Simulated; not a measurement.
Relaxing TiCo$_{2}$

Method: DFT PBE, scalar-relativistic, plane waves, PAW. Settings: 420 eV cutoff, 10×10×10 k-mesh, Gaussian smearing of 0.10 eV, collinear spin.

What was changed: relaxed at 40 GPa.

The starting moments were lost, and the run ended without a moment.

Other phases may be more stable at this pressure.

Command:

```bash
dft run input.yaml --threads 1 --pin off --max-ram 2560MiB --backend cpu --events-out ev --progress --plain --runs-dir out
```

Input:

```yaml
crystal:
  lattice:
    - [0.0, 3.1631844563, 3.1631844563]
    - [3.1631844563, 0.0, 3.1631844563]
    - [3.1631844563, 3.1631844563, 0.0]
  atoms:
    - { symbol: Ti, position: [0.5, 0.5, 0.5], spin: -0.29 }
    - { symbol: Ti, position: [0.75, 0.75, 0.75], spin: -0.29 }
    - { symbol: Co, position: [0.125, 0.125, 0.125], spin: 0.76 }
    - { symbol: Co, position: [0.625, 0.125, 0.125], spin: 0.76 }
    - { symbol: Co, position: [0.125, 0.125, 0.625], spin: 0.76 }
    - { symbol: Co, position: [0.125, 0.625, 0.125], spin: 0.76 }
basis:
  ecutwfc: 420
kpoints:
  mp_grid: { grid: [10, 10, 10] }
hamiltonian:
  xc: pbe
scf:
  occupations: { method: gaussian, width: 0.1 }
output:
  forces: true
  stress: true
  eigenvalues: true
  populations: true
magnetization:
  spin_polarized: true
relax:
  adjacent_minimum: "off"
  f_tol: 0.008
  max_steps: 50
  cell: { stress_tol: 0.08, p_target: 40.0 }
```

F is the free energy. Steps run on the plane waves of an earlier cell, but the last one, and at times one on the way, on a freshly chosen basis, so a repeated geometry can differ a little in energy. The relaxation lowers the enthalpy F + PV at the target pressure, so F itself can rise.

Steps:

```json
{"step": "1", "F − F(1) (eV)": "0.0000", "largest force component (eV/Å)": "0.000", "V (Å³/atom)": "10.550", "P (GPa)": "41.37"}
{"step": "2", "F − F(1) (eV)": "-0.0488", "largest force component (eV/Å)": "0.000", "V (Å³/atom)": "10.582", "P (GPa)": "40.23"}
{"step": "3", "F − F(1) (eV)": "-0.0585", "largest force component (eV/Å)": "0.000", "V (Å³/atom)": "10.589", "P (GPa)": "40.00"}
{"step": "4", "F − F(1) (eV)": "-0.0587", "largest force component (eV/Å)": "0.000", "V (Å³/atom)": "10.589", "P (GPa)": "40.01"}
```

Relaxed structure:

```yaml
crystal:
  lattice:
    - [0.00000, 3.16703, 3.16703]
    - [3.16703, 0.00000, 3.16703]
    - [3.16703, 3.16703, 0.00000]
  atoms:
    - { symbol: Ti, position: [0.50000, 0.50000, 0.50000] }
    - { symbol: Ti, position: [0.75000, 0.75000, 0.75000] }
    - { symbol: Co, position: [0.12500, 0.12500, 0.12500] }
    - { symbol: Co, position: [0.62500, 0.12500, 0.12500] }
    - { symbol: Co, position: [0.12500, 0.12500, 0.62500] }
    - { symbol: Co, position: [0.12500, 0.62500, 0.12500] }
```

It takes space group Fd-3m (No. 227, cubic). Conventional cell: a = 6.334 Å, b = 6.334 Å, c = 6.334 Å, α = 90.00°, β = 90.00°, γ = 90.00°. Ti (site symmetry -43m) is surrounded by 12 Co at 2.63 Å and 4 Ti at 2.74 Å. Around Co (site symmetry -3m) lie 6 Co at 2.24 Å.

The run converged. Time: 2.2 min on 1 thread of Intel(R) Xeon(R) Platinum 8175M CPU @ 2.50GHz (Skylake/Cascade Lake) (shared host), peak memory 0.64 GiB.